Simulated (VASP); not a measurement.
# DFT+U run: which mistake do these runs share?

Each of these inputs has the same fault, where another one for the same material works.

| Material | Functional | What happens |
|---|---|---|
| CoO, P2/c (no. 13) | PBE+U | stops |
| MnO₂, Pnnm (no. 58) | PBE+U | stops |
| EuS, Fm-3m (no. 225) | r2SCAN+U | stops |
| SrVO₃, Pm-3m (no. 221) | PBE+U | stops |
| NiSi₂, Fm-3m (no. 225) | PBE+U | stops |
| FeO, P-1 (no. 2) | PBE+U | stops |

VASP's message: «Error reading item LDAUU from file INCAR. Error code was IERR= 5».

## Answer

Wrong count of Hubbard values. LDAUL, LDAUU and LDAUJ need one value for each element in POSCAR.

The input for CoO that works:

INCAR:
```
PREC = Accurate
ENCUT = 430
EDIFF = 1E-6
NELM = 200
ALGO = Normal
ISMEAR = 0
SIGMA = 0.05
LREAL = F
LASPH = T
LMAXMIX = 4
LORBIT = 11
LWAVE = F
LCHARG = F
GGA = PE
ISPIN = 2
MAGMOM = 3 -3 0 0
ISIF = 2
AMIX = 0.2
BMIX = 1E-4
AMIX_MAG = 0.8
BMIX_MAG = 1E-4
LDAU = T
LDAUTYPE = 2
LDAUL = 2 -1
LDAUU = 4 0
LDAUJ = 0 0
LDAUPRINT = 1
```

KPOINTS:
```
Automatic mesh
0
Gamma
  8 5 6
  0 0 0
```

POSCAR:
```
CoO
1.0
    3.0811340847      0.0000000000      0.0000000000
    0.0000000000      4.2013857869      0.0000000000
   -2.8777095433      0.0000000000      3.0785743829
Co O
2 2
Direct
    0.0000000000      0.2519510000      0.2500000000
    0.0000000000      0.7480490000      0.7500000000
    0.0000000000      0.2493930000      0.7500000000
    0.0000000000      0.7506070000      0.2500000000
```

Commands:
```
cat potpaw_PBE.64/Co/POTCAR potpaw_PBE.64/O/POTCAR > POTCAR
mpirun -np 4 vasp_std > vasp.out
```

Changes against the working input:
```
- LDAUL = 2 -1
- LDAUU = 4 0
+ LDAUL = 2 2 2 2 2
+ LDAUU = 4
```

The faulty run was also given a lower NELM, to keep it short.
